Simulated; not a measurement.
## Which state of TiP comes out lowest in this cell?

TiP is taken in the coordinates of a database entry, unrelaxed (space group P6_3/mmc), 8 atoms in the cell. Forces or pressure are large there, so the entry is far from the computed equilibrium and may be faulty or of a sample under other conditions. Source: COD entry 9008969; the sample's temperature and pressure aren't taken into account, and it need not be the stable phase.

```
Ti P
1.0
     3.51300    0.00000    0.00000
    -1.75650    3.04235    0.00000
     0.00000    0.00000   11.75000
Ti P
4 4
Direct
  0.33333 0.66667 0.12500
  0.66667 0.33333 0.62500
  0.33333 0.66667 0.37500
  0.66667 0.33333 0.87500
  0.00000 0.00000 0.00000
  0.00000 0.00000 0.50000
  0.66667 0.33333 0.25000
  0.33333 0.66667 0.75000
```

Site labels below count the atoms in this order, from 1.

Theory: DFT, PBE, PAW, plane waves, scalar-relativistic.

```yaml
Plane-wave_cutoff: 420 eV
k-point_mesh: 7×7×2 (Γ-centred)
Occupations: Fermi–Dirac smearing, 0.1 eV
Valence_electrons: 68
```

Only collinear orders within this cell were tried; the true ground state may need a larger cell.

Problem. Which state comes out lowest among 5 converged runs with various starts and settings? Give the order, the site moments and the gap.

Solution. Non-magnetic, no gap on the k-mesh.

Problem. Which atoms feel the largest force in the lowest state, and how large is it?

Solution. Ti1, Ti2, Ti3, Ti4: 1.34 eV/Å.

The run was started with:
```sh
dft run input.yaml --threads 2 --pin off --max-ram 5120MiB --backend cpu --events-out ev --progress --plain --runs-dir out
```

Machine: 2 threads of Intel(R) Xeon(R) Processor @ 2.50GHz (Skylake/Cascade Lake), with other jobs on the host.

Problem. About how long does the run “no spin polarisation” take there, and how much memory does it need?

Solution. 11 s, 0.46 GiB (6 iterations, 16 k-points after symmetry).
